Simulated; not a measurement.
The system is CaIn.

```
In Ca
1.0
     3.84337    0.00000    0.00000
     0.00000    3.84337    0.00000
     0.00000    0.00000    3.84337
In Ca
1 1
Direct
  0.50000 0.50000 0.50000
  0.00000 0.00000 0.00000
```

The cell comes from a database or a generator and needn't be the stable form of this composition.

```yaml
Program: an electronic-structure code
Task: relaxation of cell and atoms
Functional: PBEsol
Dispersion: D4
Potentials_or_basis: all-electron LAPW, scalar-relativistic
Basis_error_allowed: 0.001 eV/atom
k_mesh: 7 × 7 × 7
Occupations: fermi-dirac, width 0.05 eV
Spin: no spin polarisation
```

At the start: volume 28.39 Å³/atom.

Where does the relaxation end?

Over 4 steps the energy falls by 11.5 meV/atom and the volume is 26.73 Å³/atom (-5.8 %); space group Pm-3m (No. 221, to 0.05 Å).

The path:
```tsv
step	energy change (eV)	largest force (eV/Å)	volume (Å³)
1	0.0000	0.0000	56.77
2	-0.0227	0.0000	53.91
3	-0.0231	0.0000	53.47
4	-0.0231	0.0000	53.47
```

Final structure:
```
CELL_PARAMETERS angstrom
3.76734 0.00000 0.00000
0.00000 3.76734 0.00000
0.00000 0.00000 3.76734
ATOMIC_POSITIONS crystal
In 0.50000 0.50000 0.50000
Ca 0.00000 0.00000 0.00000
```

Cost: the PBEsol+D4 cell relaxation behind this (2 atoms in its input) took 9.3 s (wall time) on one thread of Arm Neoverse V2, with a peak memory of 0.26 GiB. The command was `dft run input.yaml --threads 1 --pin off --max-ram 3072MiB --backend cpu --events-out ev --progress --plain --runs-dir out`. The host was shared with other jobs. The program was a development build.
